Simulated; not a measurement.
Space group Pm-3m (No. 221). a = 3.598 Å, b = 3.598 Å, c = 3.598 Å, α = 90.00°, β = 90.00°, γ = 90.00°
```csv
atom,site,symmetry,x,y,z
Ga,1a,m-3m,0.0000,0.0000,0.0000
Fe,3c,4/mm.m,0.0000,0.5000,0.5000
```

Equation of state of this GaFe₃ structure (not necessarily the ground state), with shape and atoms relaxed at each volume where symmetry leaves them free. It has no gap at any of these volumes. All numbers below come from an electronic-structure code, DFT PBEsol, scalar-relativistic, plane waves, PAW.

Settings: cutoff 420 eV, Γ-centred mesh 12×12×12 on the computed 4-atom cell, Gaussian smearing of 0.10 eV; collinear spin.

```json
{"V (Å³/atom)": "10.249", "E − E(largest V) (meV/atom)": "64.45", "P (GPa)": "30.85"}
{"V (Å³/atom)": "10.598", "E − E(largest V) (meV/atom)": "7.04", "P (GPa)": "21.48"}
{"V (Å³/atom)": "10.947", "E − E(largest V) (meV/atom)": "-30.77", "P (GPa)": "13.14"}
{"V (Å³/atom)": "11.297", "E − E(largest V) (meV/atom)": "-51.43", "P (GPa)": "6.01"}
{"V (Å³/atom)": "11.646", "E − E(largest V) (meV/atom)": "-57.99", "P (GPa)": "0.00"}
{"V (Å³/atom)": "11.995", "E − E(largest V) (meV/atom)": "-52.43", "P (GPa)": "-5.21"}
{"V (Å³/atom)": "12.345", "E − E(largest V) (meV/atom)": "-36.10", "P (GPa)": "-9.77"}
{"V (Å³/atom)": "12.811", "E − E(largest V) (meV/atom)": "0.00", "P (GPa)": "-14.86"}
```

Problem. Fit a third-order Birch–Murnaghan equation to E(V).

Solution. V0 = 11.65 Å³/atom, B0 = 188 GPa, B0' = 4.1.

Only parallel moments were tried here.

Wall time of the runs with 4 atoms in the input, where recorded: PBEsol single point (7 runs), 28 to 39 s each; PBEsol cell relaxation, 1.7 min. They ran on one thread of Arm Neoverse V1. Launch command: `dft run input.yaml --threads 1 --pin off --max-ram 2560MiB --backend cpu --events-out ev --progress --plain --runs-dir out`. Each time covers all that its run computed. The hosts were shared, and the program was a development build.
